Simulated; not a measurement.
# 2 structures of CsH: a ranking of polymorphs by energy

Program: an electronic-structure code, Python API.

The cells in order, each with its output:

In [1]:
```python
import warnings

import dft as az
import numpy as np
```

In [2]:
```python
PHASES = {
    "Pm-3m": (
        [(3.818409, 0.0, 0.0), (0.0, 3.818409, 0.0), (0.0, 0.0, 3.818409)],
        [
            ("Cs", (0.0, 0.0, 0.0)),
            ("H", (0.5, 0.5, 0.5)),
        ],
    ),
    "Fm-3m": (
        [(0.0, 3.188, 3.188), (3.188, 0.0, 3.188), (3.188, 3.188, 0.0)],
        [
            ("Cs", (0.0, 0.0, 0.0)),
            ("H", (0.5, 0.5, 0.5)),
        ],
    ),
}
```

In [3]:
```python
def build(vectors, sites):
    crystal = az.Crystal(lattice=az.Lattice.of(vectors))
    for symbol, position in sites:
        crystal = crystal.atom(symbol, position)
    return crystal
```

In [4]:
```python
def ground_state(name, crystal):
    calc = (
        crystal.calculation()
        .functional("PBEsol")
        .basis(19 * az.Ha)
        .scf(tolerance=1e-07)
        .kpoints(spacing=0.44)
        .occupations("fixed")
        .stress()
        .band_table()
    )
    calc = calc.relax(force_tolerance=0.01, max_steps=60, cell=True)
    return calc.run(threads=1)
```

In [5]:
```python
def pressure_gpa(outcome):
    return float(np.trace(outcome.report["stress_gpa"]) / 3)
```

In [6]:
```python
def gap_ev(outcome):
    # nan where the run reports no band edges: a metal, overlapping bands, or a gap that is small against the smearing
    edges = outcome.report.get("band_edges_ev")
    return edges[1] - edges[0] if edges else float("nan")
```

In [7]:
```python
warnings.simplefilter("ignore", az.DeckWarning)
```

In [8]:
```python
phases = {name: build(*cell) for name, cell in PHASES.items()}
```

In [9]:
```python
done = {}
for name, crystal in phases.items():
    try:
        done[name] = ground_state(name, crystal)
    except az.NonConvergedError as error:
        print(name, "did not converge:", str(error)[:120])

energy = {name: o.report["energy_sigma0_ev"] / len(o.lattice.sites) for name, o in done.items()}
lowest = min(energy.values())
rows = [(name, len(o.lattice.sites), 1000 * (energy[name] - lowest), pressure_gpa(o), gap_ev(o)) for name, o in done.items()]
rows.sort(key=lambda row: row[2])
print("| phase | atoms | dE (meV/atom) | P (GPa) | gap (eV) |")
print("| --- | --- | --- | --- | --- |")
for row in rows:
    print(f"| {row[0]} | {row[1]:d} | {row[2]:.1f} | {row[3]:.2f} | {row[4]:.2f} |")
```
```text
| phase | atoms | dE (meV/atom) | P (GPa) | gap (eV) |
| --- | --- | --- | --- | --- |
| Fm-3m | 2 | 0.0 | 0.02 | 2.06 |
| Pm-3m | 2 | 15.8 | 0.00 | 2.54 |
```

By space group at the end of each run: Fm-3m (+0 meV an atom, 30.5 Å³) and Pm-3m (+16 meV an atom, 25.9 Å³).

Notes:
- Semilocal gaps usually lie well under measured ones.
- Energy and stress may still move on a finer k-point mesh.
- The program warned that this SCF threshold is loose for forces or stresses.
- Pressure is positive in compression.
- The cells come from databases of deposited and of computed structures, and not all need be stable phases.
- Levels are Kohn-Sham eigenvalues on this mesh, without spin-orbit coupling.
- The ranking holds among these structures alone, at zero temperature; the ground state may be another structure. Differences under 10 to 15 meV an atom lie within the error of mesh and functional.
- The script silences the warnings on its input, which a real study should read.
- Hardware and time: 5.7 s on 1 thread of Arm Neoverse V2, on a shared host, peak memory 0.39 GiB.

(Lines on the test bed's own set-up are left out of the output.)
